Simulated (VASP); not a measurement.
Crystal: YbAs.

```
CELL_PARAMETERS angstrom
0.00000 2.84900 2.84900
2.84900 0.00000 2.84900
2.84900 2.84900 0.00000
ATOMIC_POSITIONS crystal
Yb 0.00000 0.00000 0.00000
As 0.50000 0.50000 0.50000
```

- Program: VASP 6.6.1
- Task: single point
- Functional: PBE
- Potentials or basis: VASP PAW PBE potentials, release 64 (Yb, As)
- Cutoff: 520 eV
- k mesh: 8 × 8 × 8
- Occupations: fermi-dirac, width 0.05 eV
- Spin: collinear spin, ferromagnetic start
- Starting moments: [1.0, 0.0] μB

On this cell: pressure 3.8 GPa; largest force zero by symmetry; net moment 0.00 μB per cell; band gap on the k mesh none (metal or under the smearing width).

The same run follows on a disturbed copy (atoms moved at random, drawn with an rms of 0.05 Å):

```
CELL_PARAMETERS angstrom
0.00000 2.84900 2.84900
2.84900 0.00000 2.84900
2.84900 2.84900 0.00000
ATOMIC_POSITIONS crystal
Yb 0.00133 0.99301 0.99835
As 0.49244 0.49999 0.50646
```

What changes?

The energy (extrapolated to zero smearing) moves by +2.8 meV/atom; pressure 3.5 GPa; largest force 0.265 eV/Å; net moment 0.02 μB per cell; band gap on the k mesh none (metal or under the smearing width).

Forces in eV/Å, atoms in the order of the input:
```
Yb   0.263 -0.013 -0.033
As  -0.263  0.013  0.033
```

Stress tensor (GPa, compression positive):
```
3.66 0.00 0.01
0.00 3.46 0.00
0.01 0.00 3.46
```

Caveats: spin-orbit coupling is left out, which moves the levels of the heavy elements; without U or exact exchange the f levels are misplaced, which can close gaps and shift moments and volumes.

Cost: of two timed runs behind this (PBE single point; inputs of 2 atoms), the shorter needed 1.8 min of wall time and the longer 15 min, on one MPI rank of AMD EPYC 9R45 (Zen 5). Launch command: `mpirun -np 1 vasp_std > vasp.out`. The hosts were shared with other jobs, which can slow a run.
